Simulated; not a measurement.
# Stress against strain in Li$_{3}$Pb

```yaml
crystal:
  lattice:
    - [0.00000, 3.34350, 3.34350]
    - [3.34350, 0.00000, 3.34350]
    - [3.34350, 3.34350, 0.00000]
  atoms:
    - { symbol: Li, position: [0.50000, 0.50000, 0.50000] }
    - { symbol: Li, position: [0.25000, 0.25000, 0.25000] }
    - { symbol: Li, position: [0.75000, 0.75000, 0.75000] }
    - { symbol: Pb, position: [0.00000, 0.00000, 0.00000] }
```

Atoms are numbered in the order listed.

The cell is COD entry 1523128, as deposited and not checked against the literature; nothing was relaxed.

No spin–orbit coupling, which matters for the heavy atoms here.

Method: DFT, PBEsol, all-electron LAPW, scalar-relativistic.

The runs use a Γ-centred 11×11×11 k mesh, Fermi–Dirac smearing of 0.05 eV, basis error target 1 meV/atom, no spin polarisation.

The strain is applied along the Cartesian axes of the cell as listed (γ is the engineering shear, twice εxy = εyz = εzx). Fractional coordinates are held (clamped ions).

σ is the change of stress from the unstrained cell, whose pressure is -0.79 GPa (positive in compression); in σ tension is positive, so slopes are stress–strain coefficients at that pressure. In a metal the k mesh adds noise.

Only quantities that a quadratic follows smoothly over the whole series are listed; rougher ones are left out.

```tsv
γ	σxy (GPa)
-0.0200	-0.69
-0.0100	-0.34
0.0000	0.00
0.0200	0.62
```

Task: Fit the series and read off the stiffness at zero strain.

Result: Least-squares fits y = p0 + p1 x + p2 x² to the rows give σxy (GPa): p1 = 32.8, p2 = -84. So C44 (clamped ions) = 33 GPa.

Task: One run, at γ = 0.0100, is withheld. Predict its row.

Result: The fits give 0.32; the run gave 0.32.

Time and hardware: 5 timed runs behind this (inputs of 4 atoms) took 12 to 48 s of wall time each (median 46 s), on one thread of Arm Neoverse V1 or Intel Xeon 6975P-C (Granite Rapids). Launch command: `dft run input.yaml --threads 1 --pin off --max-ram 4096MiB --backend cpu --events-out ev --progress --plain --runs-dir out`. The hosts were shared, and the program was a development build.
